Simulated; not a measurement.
A first try at cell relaxations under several functionals of Pt, space group Im-3m, using the program's Python interface.

Run as a notebook:

**Cell 1**
```python
import dft
import numpy as np
```

**Cell 2**
```python
def edges_and_angles(cell):
    cell = np.asarray(cell)
    a, b, c = np.linalg.norm(cell, axis=1)
    cosines = cell[1] @ cell[2] / (b * c), cell[0] @ cell[2] / (a * c), cell[0] @ cell[1] / (a * b)
    return (a, b, c, *np.degrees(np.arccos(cosines)))
```

**Cell 3**
```python
lattice = dft.Lattice.of(
    (-1.58422, 1.58422, 1.58422),
    (1.58422, -1.58422, 1.58422),
    (1.58422, 1.58422, -1.58422),
)
sites = [
    ("Pt", (0.0, 0.0, 0.0)),
]
system = dft.Crystal(lattice=lattice)
for symbol, position in sites:
    system = system.atom(symbol, position)
```

**Cell 4**
```python
[site.symbol for site in system.resolved().sites]
```
Output:
```text
['Pt']
```

**Cell 5**
```python
base = (
    system.calculation()
    .occupations(dft.OccupationsMethod.FERMI_DIRAC)
    .basis(38 * dft.Ry)
    .kpoints(length=29)
    .relax(cell=True, force_tolerance=-0.01, max_steps=30)
)
```

**Cell 6**
```python
levels = [("lda", "none"), ("pbesol", "d3bj"), ("blyp", "d3bj")]
print("level            a       b       c    alpha   beta  gamma  V/atom  steps")
for name, dispersion in levels:
    seen = []
    run = base.functional(name, dispersion=dispersion).session().plan()
    res = run.execute(on_event=lambda e: seen.append(e) if e["event"] == "relax_step" else None)
    cell = res.lattice.cell_ang
    label = name if dispersion == "none" else f"{name}+{dispersion}"
    print("{:13s} {:7.4f} {:7.4f} {:7.4f} {:6.2f} {:6.2f} {:6.2f}".format(label, *edges_and_angles(cell)), f"{abs(np.linalg.det(cell)) / len(res.lattice.sites):7.3f} {len(seen):5d}")
```
Output:
```text
level            a       b       c    alpha   beta  gamma  V/atom  steps
Traceback (most recent call last):
  File "<cell 6>", line 5, in <module>
    run = base.functional(name, dispersion=dispersion).session().plan()
          ~~~~~~~~~~~~~~~~~~~~~~~~~~~~~~~~~~~~~~~~~~~~~~~~~~~~^^
  ...
dft.RefusalError: invalid value for `relax.f_tol`: must be finite and > 0; got -0.01 eV/Å
```

What is wrong, and how is it mended?

The fault: force tolerance negative. Mended:

```diff
--- before
+++ after
@@
     .kpoints(length=29)
-    .relax(cell=True, force_tolerance=-0.01, max_steps=30)
+    .relax(cell=True, force_tolerance=0.02, max_steps=30)
 )
```

Notebook, run cell by cell (the value of a cell's last expression is shown):

(earlier cells as before)

**Cell 5**
```python
base = (
    system.calculation()
    .occupations(dft.OccupationsMethod.FERMI_DIRAC)
    .basis(38 * dft.Ry)
    .kpoints(length=29)
    .relax(cell=True, force_tolerance=0.02, max_steps=30)
)
```

**Cell 6**
```python
levels = [("lda", "none"), ("pbesol", "d3bj"), ("blyp", "d3bj")]
print("level            a       b       c    alpha   beta  gamma  V/atom  steps")
for name, dispersion in levels:
    seen = []
    run = base.functional(name, dispersion=dispersion).session().plan()
    res = run.execute(on_event=lambda e: seen.append(e) if e["event"] == "relax_step" else None)
    cell = res.lattice.cell_ang
    label = name if dispersion == "none" else f"{name}+{dispersion}"
    print("{:13s} {:7.4f} {:7.4f} {:7.4f} {:6.2f} {:6.2f} {:6.2f}".format(label, *edges_and_angles(cell)), f"{abs(np.linalg.det(cell)) / len(res.lattice.sites):7.3f} {len(seen):5d}")
```
Output:
```text
level            a       b       c    alpha   beta  gamma  V/atom  steps
lda            2.6868  2.6868  2.6868 109.47 109.47 109.47  14.931     5
pbesol+d3bj    2.6788  2.6788  2.6788 109.47 109.47 109.47  14.798     6
blyp+d3bj      2.7242  2.7242  2.7242 109.47 109.47 109.47  15.562     5
```

What to keep in mind:
- Spin is left out of this run.
- BLYP and dispersion corrections can be off by several per cent in the lattices of metals, and by several GPa in the pressure at a fixed cell.
- For a metal this k-point mesh is coarse: on a finer one energies can move by several to tens of meV an atom and pressures by half a GPa or more, differences at one mesh by less.
- Edges and angles are those of the cell as typed, here a primitive one, not of the conventional cell.
- Spin-orbit coupling, which matters for elements this heavy, is left out.
- This isn't the structure that Pt takes at ambient conditions.
- Wall time of the script: 16 s on 1 thread of Arm Neoverse V2, on a shared host, peak memory 0.39 GiB.
